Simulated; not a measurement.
Mg3Sb2:

```
CELL_PARAMETERS angstrom
4.58200 0.00000 0.00000
-2.29100 3.96813 0.00000
0.00000 0.00000 7.24400
ATOMIC_POSITIONS crystal
Sb 0.66667 0.33333 0.76500
Sb 0.33333 0.66667 0.23500
Mg 0.00000 0.00000 0.00000
Mg 0.66667 0.33333 0.37000
Mg 0.33333 0.66667 0.63000
```

| Property | Result |
| --- | --- |
| Program | unnamed code |
| Task | relaxation of cell and atoms |
| Functional | PBE |
| Potentials or basis | built-in PAW |
| Cutoff | 420 eV (not typed: the program's choice for these potentials) |
| k mesh | 7 × 7 × 4 |
| Occupations | fermi-dirac, width 0.05 eV |
| Spin | no spin polarisation |

At the start: volume 26.34 Å³/atom.

Q: Where does the relaxation end?

A: It ends after 5 steps and the volume is 26.60 Å³/atom (+1.0 %); space group P-3m1 (No. 164, to 0.05 Å).

Step by step:
| step | energy change (eV) | largest force (eV/Å) | volume (Å³) |
| --- | --- | --- | --- |
| 1 | 0.0000 | 0.4784 | 131.71 |
| 2 | -0.0113 | 0.3655 | 133.58 |
| 3 | -0.0370 | 0.0290 | 133.13 |
| 4 | -0.0372 | 0.0018 | 133.00 |
| 5 | -0.0373 | 0.0018 | 133.00 |

Final structure:
```yaml
crystal:
  lattice:
    - [4.59720, 0.00000, 0.00000]
    - [-2.29860, 3.98129, 0.00000]
    - [0.00000, 0.00000, 7.26646]
  atoms:
    - { symbol: Sb, position: [0.66667, 0.33333, 0.77435] }
    - { symbol: Sb, position: [0.33333, 0.66667, 0.22565] }
    - { symbol: Mg, position: [0.00000, 0.00000, 0.00000] }
    - { symbol: Mg, position: [0.66667, 0.33333, 0.36755] }
    - { symbol: Mg, position: [0.33333, 0.66667, 0.63245] }
```

Caveat: the plane-wave basis is chosen anew once the cell has moved, so the energies of steps on either side of that aren't comparable.

Cost: the PBE cell relaxation behind this (5 atoms in its input) needed 19 s on 2 threads of Arm Neoverse V1, with a peak memory of 0.44 GiB. Launch command: `dft run input.yaml --threads 2 --pin off --max-ram 5632MiB --backend cpu --events-out ev --progress --plain --runs-dir out`. The host was shared, and the program was a development build.
